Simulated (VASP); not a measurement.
Runs of VASP 6.6.1 on Th. The structure is cubic, space group Im-3m (No. 229). The conventional cell has a = 4.110 Å, b = 4.110 Å, c = 4.110 Å, α = 90.00°, β = 90.00°, γ = 90.00°. Th (site symmetry m-3m) is surrounded by 8 Th at 3.56 Å. This isn't the form of Th at room conditions, which is fcc.

| task | cell | k mesh | mesh quality | gap on the mesh (eV) | pressure (GPa) |
| --- | --- | --- | --- | --- | --- |
| single point | z stretched by -3 % at fixed volume | 11 × 11 × 11 | not flagged | none | -3.1 |
| single point | xy shear strain of +1 % | 11 × 11 × 11 | not flagged | none | -3.1 |
| electric field gradients | as given | 3 × 3 × 3 | coarse | none | (a) |
| electric field gradients | as given | 8 × 8 × 8 | not flagged | none | -4.1 |

Alike in all rows: level PBE; potentials or basis VASP PAW PBE potentials, release 64 (Th); no spin polarisation; cutoff (eV) 520; smearing fermi-dirac 0.03 eV.

**Question.** Estimate the missing entries.

**Answer.** (a) -6.1.

Caveats: some runs use coarse meshes; spin-orbit coupling is left out, which moves the levels of the heavy elements.

A k mesh can miss the band edges, and the runs leave out spin-orbit coupling on Th.

A gap of «none» marks a metal or a gap under the smearing width.

Run times: 4 timed runs behind this took 20 s to 1.9 min of wall time each, on one MPI rank of Intel Xeon Platinum 8375C (Ice Lake). Launch command: `mpirun -np 1 vasp_std > vasp.out`. The hosts were shared with other jobs.
